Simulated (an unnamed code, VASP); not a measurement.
## GaP in VASP and in the unnamed code

```
Ga P
1.0
     4.01255    0.00000    0.00000
    -2.00627    3.47497    0.00000
     2.00627   -1.15832    3.08228
Ga P
1 1
Direct
  0.00255 0.99745 0.99234
  0.74745 0.25255 0.75766
```

Alike in both runs: functional PBEsol; k mesh 9 × 9 × 9; occupations gaussian, width 0.02 eV; no spin polarisation.

The unnamed code relaxed the structure, and its values are those at the end. VASP's run is a single point on that final structure, the one shown.

```csv
,VASP,unnamed code
version,VASP 6.6.1,unnamed code
potentials or method,"VASP PAW PBE potentials, release 64 (Ga_d, P)","scalar-relativistic, plane waves, PAW"
plane-wave cutoff (eV),520,420
valence electrons in the cell,18,18
```

VASP gave:

* gap on the k mesh at the Fermi level (eV): 0.67
* least direct gap on the mesh (eV): 0.95
* pressure (GPa): -4.8
* rms of the force components (eV/Å): 0.002

Question: What did the unnamed code give for the same quantities?

Answer: gap on the k mesh at the Fermi level (eV): 0.67; least direct gap on the mesh (eV): 0.95; pressure (GPa): -4.8; rms of the force components (eV/Å): 0.005.

Caveats: the PAW data sets were made with another functional, which shifts forces and pressure a little (VASP); an odd mesh through Γ misses points on the zone boundary, where band edges often lie. Expect the measured gap to be larger: semilocal functionals such as PBEsol lack the derivative discontinuity.
